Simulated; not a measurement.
**Mn3Si (Fm-3m): equation of state**

One table from this session's results is given with a row withheld; the runs are named, their logs left out.

Program: an electronic-structure code. Level of theory: DFT PBE, scalar-relativistic, plane waves, PAW. These are calculated values, not measurements.

Spin polarisation is switched off on purpose; where the compound carries moments, volume, stiffness and gap are then not the real material's.

## The structure to begin with

It takes space group Fm-3m (No. 225, cubic). The conventional cell has a = 5.571 Å, b = 5.571 Å, c = 5.571 Å, α = 90.00°, β = 90.00°, γ = 90.00°. Mn (site symmetry m-3m) is surrounded by 8 Mn at 2.41 Å. Mn (site symmetry -43m) has 4 Mn at 2.41 Å and 4 Si at 2.41 Å as nearest neighbours. Si (site symmetry m-3m) has 8 Mn at 2.41 Å as nearest neighbours.

Structure file:

```
Mn Si
1.0
     0.00000    2.78558    2.78558
     2.78558    0.00000    2.78558
     2.78558    2.78558    0.00000
Mn Si
3 1
Direct
  0.50000 0.50000 0.50000
  0.25000 0.25000 0.25000
  0.75000 0.75000 0.75000
  0.00000 0.00000 0.00000
```

An earlier run at PBE left this cell at 10.807 Å³/atom and -0.01 GPa (12×12×12 mesh).

Volume factors to run: 0.980, 1.020, 0.960, 1.040.

The first run:

input.yaml

```yaml
crystal:
  lattice:
    - [0.0, 2.7668796095, 2.7668796095]
    - [2.7668796095, 0.0, 2.7668796095]
    - [2.7668796095, 2.7668796095, 0.0]
  atoms:
    - { symbol: Mn, position: [0.5, 0.5, 0.5] }
    - { symbol: Mn, position: [0.25, 0.25, 0.25] }
    - { symbol: Mn, position: [0.75, 0.75, 0.75] }
    - { symbol: Si, position: [0.0, 0.0, 0.0] }
basis:
  ecutwfc: 420
  ecutrho_ratio: 4
kpoints:
  mp_grid: { grid: [12, 12, 12] }
hamiltonian:
  xc: pbe
scf:
  occupations: { method: gaussian, width: 0.05 }
output:
  forces: true
  stress: true
  eigenvalues: true
```

Run with:

```
> dft run input.yaml --threads 1 --pin off --max-ram 2560MiB --backend cpu --events-out ev --progress --plain --runs-dir out
```

Steps of the session up to this table: At 0.980 of the relaxed volume; Scaling the volume by 1.020; Scaling the volume by 0.960; Scaling the volume by 1.040.

One of the session's tables, all rows but one given; the rest of the session is left out.

It belongs to the step «The fit». 

| volume (Å³/atom) | energy (meV/atom) | pressure (GPa) |
| --- | --- | --- |
| 10.375 | 15.13 | 11.72 |
| 10.591 | 3.61 | 5.53 |
| 10.807 | 0.00 | -0.01 |
| 11.023 | ? | ? |
| 11.240 | 13.33 | -9.45 |

**Question.** Estimate the row for volume (Å³/atom) = 11.023.

Worked estimate for «energy (meV/atom)». A straight line through the neighbours (10.807, 0.00) and (11.240, 13.33) gives 0.00 + (13.33 − 0.00) × (11.023 − 10.807) / (11.240 − 10.807) = 6.65; a parabola fitted to 3 rows on both sides gives 3.22.

As computed: energy (meV/atom): 3.48; pressure (GPa): -4.99. In «energy (meV/atom)» the line misses by +3.17 and the parabola by -0.26.

Timing: 5 of the runs behind this (inputs of 4 atoms) took 5 to 71 s of wall time each (median 5.2 s), on one thread of Intel Xeon Platinum 8259CL (Skylake/Cascade Lake). The hosts were shared, so the times are rough. The program was a development build.
